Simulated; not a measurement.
NiPt:

```
CELL_PARAMETERS angstrom
2.70994 0.00000 0.00000
0.00000 2.70994 0.00000
0.00000 0.00000 3.57832
ATOMIC_POSITIONS crystal
Pt 0.00000 0.00000 0.00000
Ni 0.50000 0.50000 0.50000
```

The cell comes from a database or a generator and needn't be the stable form of this composition.

Alike in all runs: program unnamed; functional PBE; potentials or basis built-in PAW; cutoff 420 eV (not typed: the program's choice for these potentials); k mesh 10 × 10 × 8; occupations fermi-dirac, width 0.05 eV.

Starts and where they ended:

| start | free energy over the lowest (meV/atom) | net moment (μB) | site or absolute moments (μB) | gap |
| --- | --- | --- | --- | --- |
| no spin polarisation | 15.7 | - | - | none (metal or under the smearing width) |
| collinear spin, random start of up to 0.81 μB | 0.0 | 1.11 | Pt +0.37; Ni +0.77 | none (metal or under the smearing width) |
| collinear spin, ferromagnetic start of up to 1 μB | 0.0 | 1.11 | Pt +0.37; Ni +0.77 | none (metal or under the smearing width) |

Allowing spin polarisation gains 16 meV/atom. A still lower state may exist.

Run times: 3 timed runs behind this (PBE single point; inputs of 2 atoms) took 3.3 to 9.2 s of wall time each, on 2 threads of Arm Neoverse V1. Launch command: `dft run input.yaml --threads 2 --pin off --max-ram 5632MiB --backend cpu --events-out ev --progress --plain --runs-dir out`. The hosts were shared, and the program was a development build.
